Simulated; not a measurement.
MoS2: the effect of functional

MoS2:

```
CELL_PARAMETERS angstrom
1.56407 0.90302 6.03235
-1.56407 0.90302 6.03235
0.00000 -1.80603 6.03235
ATOMIC_POSITIONS crystal
Mo 0.00000 0.00000 0.00000
S 0.25000 0.25000 0.25000
S 0.75000 0.75000 0.75000
```

Measurements of this composition are mostly on another form, of space group No. 194.

The cell isn't the ideal one: volume scaled by 0.96.

Alike in all runs:

* Program: an electronic-structure code
* Task: single point
* Potentials or basis: all-electron LAPW, scalar-relativistic
* Cutoff: 253 eV (chosen from the basis error)
* Basis error allowed: 0.002 eV/atom
* k mesh: 10 × 10 × 10
* Occupations: fermi-dirac, width 0.05 eV
* Spin: no spin polarisation

```csv
functional,pressure (GPa),largest force (eV/Å)
LDA,7.0,1.34
PBEsol,9.9,1.53
r2SCAN,?,?
```

Question: What does the run with functional r2SCAN give?

Answer: Pressure 14.5 GPa; largest force 1.58 eV/Å.

Caveats: the cell's inner coordinates are idealised or old, which leaves forces on the atoms.

Runs at the PBE level aren't shown here.

Wall time of the runs with 3 atoms in the input: PBEsol single point, 26 s; LDA single point, 27 s; r2SCAN single point, 30 s. They ran on 2 threads of Arm Neoverse V1. Each time covers all that its run computed. The hosts were shared, and the program was a development build.
